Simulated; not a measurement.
A first try at a projected density of states of GaAs, space group Imm2, using the program, Python API.

Script `gaas.py`:
```python
import dft as az
import matplotlib.pyplot as plt
import numpy as np


def main() -> None:
    gaas = (
        az.Lattice.of((-2.47805, 2.631704, 1.484833), (2.47805, -2.631704, 1.484833), (2.47805, 2.631704, -1.484833))
        .atom('Ga', (0.602063, 0.102063, 0.5))
        .atom('As', (0.952416, 0.952416, 0.0))
    )

    job = (
        gaas.calculation()
        .functional('pbe')
        .kpoints(8)
        .occupations('fixed')
        .scf(extra_bands=10)
        .density_of_states(projected=True, method='smearing', broadening_width=0.15, energy_step=0.1)
    )
    out = job.run()
    r = out.report

    dos = out.density_of_states()
    energy = np.asarray(dos.energies_ev) - dos.fermi_ev
    curves = {}
    for site in out.projected_density_of_states().sites:
        for shell in site.shells:
            weight = sum(np.sum(curve.g_bin_mean_per_ev, axis=0) for curve in shell.curves)
            name = f'{site.species} {shell.label}'
            curves[name] = curves.get(name, 0) + weight

    window = (energy > -6) & (energy < 4)
    fig, ax = plt.subplots(figsize=(5.5, 3.5))
    for name, g in curves.items():
        if g[window].max() > 0.05:
            ax.plot(energy[window], g[window], label=name, lw=1)
            print(f'{name:8s} peak {g[window].max():7.3f} states/eV at {energy[window][g[window].argmax()]:6.2f} eV')
    ax.set(xlabel='E - E_F (eV)', ylabel='states/eV')
    ax.legend(fontsize=7)
    fig.tight_layout()
    fig.savefig('pdos.png', dpi=100)


if __name__ == '__main__':
    main()
```

```console
$ python gaas.py
DeckWarning: basis.ecutwfc = 420 eV, auto-derived from the records' recommended cutoffs: set by Ga (normal level)
RunWarning: iter 1: σ=0 fill of 14 bands saw a band overlap (occupied 12.6153 eV > unoccupied 8.2406 eV) — on an unconverged iterate often a transient of an unconverged empty band; one that stands at the close is told there (band_overlap_at_count); if the run fails to converge, the spectrum is likely genuinely metallic at σ=0 — use a smearing of finite width or the tetrahedron method (which not every kind of run takes: see the entry of scf.occupations.method in the input reference), with at [...]
RunWarning: the bands overlap at the fill by count (14 filled at each k-point of a channel): the highest filled level, 12.641802 eV at k-index 70, stands 4.4196 eV over the lowest empty one, 8.222198 eV at k-index 74, so that a fill of the lowest levels lies lower and no gap is reported. A metal, or a carrier in a host's bands, wants a smearing of finite width or the tetrahedron method (`scf.occupations.method`). A defect's level that its images broaden is meant whole, and this fill is then the [...]
Ga 4S    peak   0.228 states/eV at  -0.58 eV
Ga 4P    peak   0.730 states/eV at   3.22 eV
As 4S    peak   0.088 states/eV at  -5.78 eV
As 4P    peak   1.212 states/eV at  -4.08 eV
```
(Warnings from the package without file and line, shortened.)

The script ran to its end, but the result can't be trusted. Why?

The fault: fixed occupations, though the bands overlap at this level of theory. Mended:

```diff
--- before
+++ after
@@ -16,3 +16,3 @@
         .kpoints(8)
-        .occupations('fixed')
+        .occupations('fermi_dirac', width=0.05)
         .scf(extra_bands=10)
```

With that change:

Running `python gaas.py` prints:
```text
DeckWarning: basis.ecutwfc = 420 eV, auto-derived from the records' recommended cutoffs: set by Ga (normal level)
Ga 4S    peak   0.444 states/eV at  -5.42 eV
Ga 4P    peak   0.539 states/eV at   3.98 eV
As 4S    peak   0.144 states/eV at  -5.42 eV
As 4P    peak   1.143 states/eV at  -2.02 eV
```
(Warnings from the package without file and line.)

Reading the output:
- The mesh is modest for a metal, so energies can be off by several to tens of meV an atom and pressures by half a GPa or more; differences at equal mesh fare better.
- Peaks are the largest values inside the energy window taken; deeper bands lie outside it.
- This cell is a computed structure, which may not be the phase found in nature.
- Curves are summed over the cell's atoms. Only shells that the potentials hold have channels, so projections don't add up to the total, least of all where a shell is missing (p of most metals); heights and places of peaks move with the mesh.
- The density of states is complete only as far up as bands were computed.
- It ran for 10 s on 1 thread of Arm Neoverse V2 (shared host), peak memory 0.47 GiB.
